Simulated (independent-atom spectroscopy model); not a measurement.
**Data sheet for BaCu₂Se₂ from an independent-atom model**

Density 6.518 g/cm³ (from a cell in the Crystallography Open Database); formula mass 422 g/mol; mass fractions Ba 32.5 %, Cu 30.1 %, Se 37.4 %.

**Electron mean free paths.** Calculated: TPP-2M for λ, Dirac partial waves of free atoms for elastic scattering, and the effective attenuation length L = λ(1 − 0.738 ω), ω being the single-scattering albedo. The TPP-2M gap parameter is set to 0, which shortens the paths if the solid is an insulator. Both formulas are extrapolated above 2 keV.

TPP-2M valence count per formula unit: 36; free-electron plasmon energy 21.5 eV.

```tsv
energy (eV)	inelastic λ (nm)	elastic (nm)	transport (nm)	albedo	attenuation length (nm)
472	1.09	0.691	2.35	0.317	0.834
700	1.44	0.841	3.48	0.292	1.13
1400	2.42	1.22	8.04	0.232	2.01
2000	3.20	1.49	12.9	0.199	2.73
3000	4.44	1.88	22.7	0.164	3.90
4870	6.60	2.54	46.1	0.125	5.99
5000	6.75	2.58	47.9	0.124	6.13
10000	12.1	4.06	139	0.080	11.4
```

**Electron-excited X-ray lines.** Line intensities are computed for a thin foil, without absorption or detector efficiency. Only a fixed set of main lines is modelled (Kα, Kβ; from Sc Lℓ, Lη, Lα, Lβ1-4,6,15, Lγ1-3; from Gd Mα and Mβ, which are rough), and Siegbahn partners within 80 eV are merged at their weighted mean. Lines under 0.5 % are left out.

Conditions: 120 keV beam, spectrum up to 20 keV.

```
energy (keV)  assignment  relative intensity
       0.811       Cu Lℓ                 6.2
       0.831       Cu Lη                 1.5
       0.930    Cu Lα1,2                99.3
       0.949      Cu Lβ1                25.5
       1.023    Cu Lβ3,4                 5.0
       1.204       Se Lℓ                 4.5
       1.245       Se Lη                 1.7
       1.379    Se Lα1,2               100.0
       1.419      Se Lβ1                42.7
       1.490    Se Lβ3,4                 5.9
       3.954       Ba Lℓ                 1.7
       4.331       Ba Lη                0.53
       4.465    Ba Lα1,2                43.3
       4.827      Ba Lβ1                19.2
       4.897    Ba Lβ3,4                 7.6
       5.157   Ba Lβ2,15                 6.8
       5.531      Ba Lγ1                 3.1
       5.804    Ba Lγ2,3                 1.7
       8.041    Cu Kα1,2                86.1
       8.905    Cu Kβ1,3                11.5
      11.208    Se Kα1,2                66.9
      12.494    Se Kβ1,3                10.0
      12.652      Se Kβ2                0.55
```

**X-ray fluorescence.** Simulated primary fluorescence of a thick homogeneous sample (Sherman equation, xraylib cascade cross sections); no secondary enhancement or detector response. Only a fixed set of main lines is modelled (Kα, Kβ; from Sc Lℓ, Lη, Lα, Lβ1-4,6,15, Lγ1-3; from Gd Mα and Mβ, which are rough), and Siegbahn partners within 80 eV are merged at their weighted mean. Lines under 1 keV or 0.3 % are left out.

Conditions: 20.216 keV photons, incidence 60°, take-off 40° from the surface.

```
energy (keV)  assignment  relative intensity  depth (μm)
       4.465    Ba Lα1,2                 1.4         2.8
       4.827      Ba Lβ1                 1.0         3.3
       4.897    Ba Lβ3,4                0.67         3.5
       5.157   Ba Lβ2,15                0.31         3.9
       8.041    Cu Kα1,2                32.5         5.5
       8.905    Cu Kβ1,3                 5.4         6.9
      11.208    Se Kα1,2               100.0         7.4
      12.494    Se Kβ1,3                18.7         9.3
      12.652      Se Kβ2                 1.1         9.5
```

The depth is the 1/e sampling depth of each line in this geometry.
